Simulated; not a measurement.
The system is AlN.

```
Al N
1.0
     0.00000    2.03452    2.03452
     2.03452    0.00000    2.03452
     2.03452    2.03452    0.00000
Al N
1 1
Direct
  0.50000 0.50000 0.50000
  0.00000 0.00000 0.00000
```

Measurements of this composition are mostly on another form, of space group No. 186.

Program: an electronic-structure code. Alike in all runs: task band structure; potentials or basis all-electron LAPW, scalar-relativistic; no spin polarisation; cell as given; k mesh 11 × 11 × 11; cutoff (eV) 322; smearing fermi-dirac 0.05 eV; basis error allowed 0.001 eV/atom.

Task: Order these runs on this cell by their band gap on the k mesh, lowest first.
A. level LDA
B. level r2SCAN
C. level PBE

Result: A (4.41 eV), C (4.57 eV), B (5.43 eV).

Caveats: the mesh misses the band edges, which the band path finds closer together.

Run times: 3 timed runs behind this (inputs of 2 atoms) needed 3.7 to 5.5 s of wall time each, on one thread of Intel Xeon 6975P-C (Granite Rapids). The hosts were shared, so the times are rough. The program was a development build.
